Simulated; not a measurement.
# LaSi

Method: r²SCAN, scalar-relativistic; no spin polarisation; PAW, 500 eV, 8×8×4 k-mesh, Gaussian smearing of 0.05 eV. The datasets are the program's generated set soft_2.

```yaml
crystal:
  lattice:
    - [2.30610, -6.74310, 0.00000]
    - [2.30610, 6.74310, 0.00000]
    - [0.00000, 0.00000, 6.64095]
  atoms:
    - { symbol: La, position: [0.27531, 0.72469, 0.25000] }
    - { symbol: La, position: [0.72469, 0.27531, 0.75000] }
    - { symbol: La, position: [0.55095, 0.44905, 0.25000] }
    - { symbol: La, position: [0.44905, 0.55095, 0.75000] }
    - { symbol: Si, position: [0.09119, 0.90881, 0.93626] }
    - { symbol: Si, position: [0.90881, 0.09119, 0.06374] }
    - { symbol: Si, position: [0.90881, 0.09119, 0.43626] }
    - { symbol: Si, position: [0.09119, 0.90881, 0.56374] }
```

The chain of runs began from a structure of the Materials Project database, expanded in volume; all values here are this work's own. Such entries can be computed or ordered models and not known phases.

Path: Γ–Y–C0 | Σ0–Γ–Z–A0 | E0–T–Y | Γ–S–R–Z–T, with Γ = (0.000, 0.000, 0.000), Y = (-0.500, 0.500, 0.000), C0 = (-0.279, 0.721, 0.000), Σ0 = (0.279, 0.279, 0.000), Z = (0.000, 0.000, 0.500), A0 = (0.279, 0.279, 0.500), E0 = (-0.279, 0.721, 0.500), T = (-0.500, 0.500, 0.500), S = (0.000, 0.500, 0.000), R = (0.000, 0.500, 0.500) in reciprocal vectors of the calculation's cell.

Is it a metal or an insulator, and if it has a gap, where are the band edges on this path?

A metal: bands cross the Fermi level.

Levels between -5 and 2 eV from the Fermi level at the path's named points:
| point | below E_F (eV) | above E_F (eV) |
| --- | --- | --- |
| Γ | -4.27 -4.06 -2.39 -2.21 -2.15 -1.76 -1.36 -0.95 -0.88 -0.08 | 0.18 0.59 0.85 1.18 1.45 1.50 1.63 1.66 1.79 |
| Y | -4.80 -4.17 -4.04 -2.61 -2.42 -2.03 -1.97 -1.83 -1.75 -0.82 | 0.12 0.44 0.53 0.94 1.01 1.34 1.45 1.92 |
| C0 and Σ0 | -3.64 -3.18 -2.98 -2.31 -1.94 -1.83 -1.50 -0.96 -0.71 | 0.29 0.58 0.77 1.09 1.40 1.61 1.87 1.95 |
| Z | -2.72 -2.72 -2.59 -2.59 -2.32 -2.32 -1.01 -1.01 -0.54 -0.54 | 0.36 0.36 0.78 0.78 1.16 1.16 1.55 1.55 1.71 1.71 |
| A0 and E0 | -2.91 -2.91 -2.49 -2.49 -2.34 -2.34 -1.73 -1.73 -0.36 -0.36 | 0.58 0.58 1.21 1.21 1.75 1.75 |
| T | -2.72 -2.72 -2.57 -2.57 -2.21 -2.21 -0.82 -0.82 -0.72 -0.72 -0.52 -0.52 | 0.97 0.97 1.74 1.74 1.96 1.96 |
| S | -3.78 -3.18 -2.78 -2.56 -1.91 -1.67 -1.51 -0.90 -0.38 -0.20 | 0.61 0.68 1.47 1.60 1.79 1.83 1.94 |
| R | -3.08 -3.08 -2.61 -2.61 -2.06 -2.06 -1.89 -1.89 -0.23 -0.23 | 0.65 0.65 1.23 1.23 1.71 1.71 |

 Scalar-relativistic only: spin–orbit splittings of the heavy atoms' levels are missing.

Cost: the r2SCAN single point behind this (8 atoms in its input) needed 34 s on 4 threads of AMD EPYC 9R45 (Zen 5), with a peak memory of 2.3 GiB. Command: `dft run input.yaml --threads 4 --pin off --max-ram 8192MiB --backend cpu --events-out ev --progress --plain --runs-dir out`. The host was shared with other jobs. The program was a development build.
